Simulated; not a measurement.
NiPt:

```xyz
2
Lattice="1.3536 0.7815 4.2296 -1.3536 0.7815 4.2296 0.0000 -1.5630 4.2296" Properties=species:S:1:pos:R:3 pbc="T T T"
Pt    0.0000    0.0000    6.3445
Ni    0.0000    0.0000    0.0000
```

The cell comes from a database or a generator and needn't be the stable form of this composition.

Program: an electronic-structure code. Alike in all runs: task band structure; potentials or basis all-electron LAPW, scalar-relativistic; spin collinear, ferromagnetic start; cell as given; k mesh 11 × 11 × 11; cutoff (eV) 289; smearing fermi-dirac 0.05 eV; basis error allowed 0.001 eV/atom.

Question: Order these runs on this cell by their pressure, lowest first.
A. level r2SCAN
B. level LDA
C. level PBEsol

Answer: B (-13.3 GPa), C (-7.2 GPa), A (-0.3 GPa).

Timing: 3 timed runs behind this (inputs of 2 atoms) needed 90 s to 2.5 min of wall time each, on 2 threads of AMD EPYC 7R43 (Zen 3). The hosts were shared with other jobs. The program was a development build.
